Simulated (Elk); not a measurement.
**Doping ScAg through the nuclear charge of Sc**

The nuclei carry fractional charges, and the cell as many electrons: an alchemical model of alloying.

The cell is held:

```
cell (Å)
  3.4120 0.0000 0.0000
  0.0000 3.4120 0.0000
  0.0000 0.0000 3.4120
atom  nuclear charge  fractional position
  1  21.00  0.5000 0.5000 0.5000
  2  47.00  0.0000 0.0000 0.0000
```

The cell is entry 1509537 of the Crystallography Open Database, unrelaxed.

Level of theory: DFT with PBE, scalar-relativistic, in Elk 11.2.3 (with local patches); a Γ-centred 9×9×9 k mesh, Fermi–Dirac smearing of 0.054 eV, R·Kmax = 7.5, lmax = 8, sphere radii Sc 2.54, Ag 2.75 bohr, no spin polarisation. all-electron APW+lo with Dirac cores.

Elk's basis wasn't converged run by run.

Atom 1 changes charge, and the electrons follow. A fractional atom takes the basis of the next heavier element. The Ag 3d5/2 level counts as depth below the Fermi level (valence top where gapped). N(EF) comes from the interpolated density of states, gaps from the mesh and a band path.

```tsv
charges	gap (eV)	N(EF), interpolated DOS (states/eV/atom)	sphere electrons − Z, atom 1	interstitial electrons	Ag 3d5/2 (eV)
21.00 (Sc)	0.00	0.86	-1.730	2.280	353.55
21.10 (Sc–Ti)	0.00	1.05	-1.735	2.292	353.52
21.15 (Sc–Ti)	0.00	?	-1.736	2.297	353.52
21.49 (Sc–Ti)	0.00	1.69	-1.725	2.318	353.43
host + 0.49 e on a uniform background	0.00	1.35	-1.573	2.476	?
```

Question: Fill in "Ag 3d5/2 (eV)" for the row "host + 0.49 e on a uniform background".

Answer: 353.87.

Question: Give the missing entry: row "21.15 (Sc–Ti)", column "N(EF), interpolated DOS (states/eV/atom)".

Answer: 1.22.

Question: Test the rigid-band picture on the row 21.10 (Sc–Ti).

Answer: It adds 0.10 electrons a cell. With a mean N(EF) of 1.90 states/eV a cell, rigid bands would move the Fermi level by +0.05 eV. The Ag 3d5/2 level deepens by -0.03 eV. The two needn't agree, since the added charge also shifts the potential at the watched atom.

Cost: 5 timed runs behind this (inputs of 2 atoms) needed 14 to 15 s of wall time each (median 15 s), on one thread of Intel Xeon 6975P-C (Granite Rapids). Launch command: `OMP_NUM_THREADS=1 elk`. The machines were shared with other jobs.
